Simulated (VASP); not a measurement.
Crystal: Cs2InAgCl6.

```xyz
10
Lattice="0.0000 5.2345 5.2345 5.2345 0.0000 5.2345 5.2345 5.2345 0.0000" Properties=species:S:1:pos:R:3 pbc="T T T"
Cs    7.8517    7.8517    7.8517
Cs    2.6172    2.6172    2.6172
In    0.0000    0.0000    0.0000
Ag    5.2345    5.2345    5.2345
Cl    5.2345    5.2345    7.9586
Cl    5.2345    5.2345    2.5104
Cl    5.2345    7.9586    5.2345
Cl    7.9586    5.2345    5.2345
Cl    5.2345    2.5104    5.2345
Cl    2.5104    5.2345    5.2345
```

| Quantity | Value |
| --- | --- |
| Program | VASP 6.6.1 |
| Task | relaxation of cell and atoms |
| Functional | PBEsol |
| Dispersion | D4 |
| Potentials or basis | VASP PAW PBE potentials, release 64 (Cs_sv, In_d, Ag, Cl) |
| Cutoff | 600 eV |
| k mesh | 4 × 4 × 4 |
| Occupations | fermi-dirac, width 0.05 eV |
| Spin | no spin polarisation |

At the start: pressure -0.9 GPa; volume 28.69 Å³/atom.

Where does the relaxation end?

Over 5 steps the energy falls by 9.0 meV/atom and the volume is 27.33 Å³/atom (-4.7 %); space group Fm-3m (No. 225, to 0.05 Å).

Step by step:
```
step  energy change (eV)  largest force (eV/Å)  pressure (GPa)  volume (Å³)
   1              0.0000                0.3283           -0.92       286.85
   2             -0.0557                0.2739           -0.34       280.05
   3             -0.0788                0.1862            0.51       271.94
   4             -0.0897                0.0292            0.07       273.45
   5             -0.0898                0.0093            0.11       273.31
```

Final structure:
```
Cs In Ag Cl
1.0
     0.00000    5.15078    5.15078
     5.15078    0.00000    5.15078
     5.15078    5.15078    0.00000
Cs In Ag Cl
2 1 1 6
Direct
  0.75000 0.75000 0.75000
  0.25000 0.25000 0.25000
  0.00000 0.00000 0.00000
  0.50000 0.50000 0.50000
  0.75528 0.75528 0.24472
  0.24472 0.24472 0.75528
  0.75528 0.24472 0.75528
  0.24472 0.75528 0.75528
  0.24472 0.75528 0.24472
  0.75528 0.24472 0.24472
```

Caveat: the PAW data sets were made with another functional, which shifts forces and pressure a little.

Run time: the PBEsol+D4 cell relaxation behind this (10 atoms in its input) took 9.3 min of wall time on one MPI rank of Intel Xeon 6975P-C (Granite Rapids). Launch command: `mpirun -np 1 vasp_std > vasp.out`. The host was shared with other jobs, which can slow a run.
